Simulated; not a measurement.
## Where the states of In₂Pt lie

```
CELL_PARAMETERS angstrom
0.00000 3.18200 3.18200
3.18200 0.00000 3.18200
3.18200 3.18200 0.00000
ATOMIC_POSITIONS crystal
In 0.25000 0.25000 0.25000
In 0.75000 0.75000 0.75000
Pt 0.00000 0.00000 0.00000
```

The cell is COD entry 9009697, as deposited and not checked against the literature; nothing was relaxed.

No spin–orbit coupling, which matters for the heavy atoms here.

Computed with an electronic-structure code, DFT, PBEsol, all-electron LAPW, scalar-relativistic.

Settings: a Γ-centred 11×11×11 k mesh, Fermi–Dirac smearing of 0.08 eV, basis error target 1 meV/atom, no spin polarisation.

States per eV and cell, averaged over 0.4 eV, from -5.8 to 3.6 eV, with energies (bin centres) from the Fermi level; empty bins are left out. The partial columns, the largest 3 alone, are projections on Löwdin-orthogonalised atomic shells (those that the program's projection atoms carry: the occupied ones and, for some elements, an empty d or f shell; other empty shells have no column), summed over atoms of an element. Weights on diffuse s and p shells depend on that basis and aren't pure angular character.

| E (eV) | total | Pt 5d | In 5p | In 5s |
| --- | --- | --- | --- | --- |
| -5.7 | 2.46 | 0.81 | 0.49 | 1.10 |
| -5.3 | 1.29 | 0.64 | 0.23 | 0.39 |
| -4.9 | 0.84 | 0.40 | 0.25 | 0.15 |
| -4.5 | 0.84 | 0.39 | 0.30 | 0.09 |
| -4.1 | 4.06 | 2.85 | 1.03 | 0.09 |
| -3.7 | 4.17 | 3.15 | 0.81 | 0.06 |
| -3.3 | 4.17 | 3.28 | 0.61 | 0.09 |
| -2.9 | 7.41 | 6.79 | 0.33 | 0.05 |
| -2.5 | 2.09 | 1.46 | 0.33 | 0.13 |
| -2.1 | 1.00 | 0.48 | 0.30 | 0.11 |
| -1.7 | 1.20 | 0.50 | 0.45 | 0.15 |
| -1.3 | 1.12 | 0.37 | 0.52 | 0.15 |
| -0.9 | 1.33 | 0.39 | 0.71 | 0.14 |
| -0.5 | 1.32 | 0.34 | 0.75 | 0.15 |
| -0.1 | 1.21 | 0.26 | 0.72 | 0.14 |
| 0.3 | 1.10 | 0.20 | 0.68 | 0.14 |
| 0.7 | 1.04 | 0.15 | 0.65 | 0.16 |
| 1.1 | 0.94 | 0.11 | 0.60 | 0.16 |
| 1.5 | 0.69 | 0.07 | 0.45 | 0.10 |
| 1.9 | 0.76 | 0.13 | 0.33 | 0.24 |
| 2.3 | 0.82 | 0.14 | 0.34 | 0.29 |
| 2.7 | 1.12 | 0.16 | 0.46 | 0.40 |
| 3.1 | 1.96 | 0.18 | 0.89 | 0.70 |
| 3.5 | 1.03 | 0.10 | 0.49 | 0.32 |

Question: Where is the centre of the filled Pt 5d states between -14 eV and the top of the filled states?

Answer: -3.34 eV from the Fermi level.

Cost: the run behind this (3 atoms in its input) took 41 s of wall time on one thread of Intel Xeon 6975P-C (Granite Rapids), with a peak memory of 0.65 GiB. Command: `dft run input.yaml --threads 1 --pin off --max-ram 4096MiB --backend cpu --events-out ev --progress --plain --runs-dir out`. The host was shared, so the time is rough. The program was a development build.
